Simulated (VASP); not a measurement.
Runs of VASP 6.6.1 on Ni3Sn. The structure is cubic, space group Fm-3m (No. 225). Conventional cell: a = 5.938 Å, b = 5.938 Å, c = 5.938 Å, α = 90.00°, β = 90.00°, γ = 90.00°. Ni (site symmetry m-3m) has 8 Ni at 2.57 Å as nearest neighbours. Ni (site symmetry -43m) is surrounded by 4 Ni at 2.57 Å and 4 Sn at 2.57 Å. Around Sn (site symmetry m-3m) lie 8 Ni at 2.57 Å. 

| task | cell | cutoff (eV) | gap on the mesh (eV) | pressure (GPa) |
| --- | --- | --- | --- | --- |
| single point | the database's cell and atoms | 520 | none | -3.2 |
| single point | Fm-3m, 13.09 Å³/atom | 520 | none | 0.1 |
| single point | Fm-3m, 12.3 Å³/atom | 520 | none | (a) |
| relaxation of cell and atoms | relaxed | 600 | none | 0.1 |

Alike in all rows: level PBE; potentials or basis VASP PAW PBE potentials, release 64 (Ni, Sn_d); no spin polarisation; k mesh 12 × 12 × 12; smearing gaussian 0.1 eV.

Question: Estimate the missing entries.

Answer: (a) 11.9.

A k mesh can miss the band edges, and the runs leave out spin-orbit coupling on Sn.

A gap of «none» marks a metal or a gap under the smearing width.

Wall-clock times with 4 atoms in the input: PBE single point (3 runs), 42 to 50 s each; PBE cell relaxation, 3.3 min. They ran on one MPI rank of Intel Xeon 6975P-C (Granite Rapids). Launch command: `mpirun -np 1 vasp_std > vasp.out`. Each time covers all that its run computed. The hosts were shared with other jobs, which can slow a run.
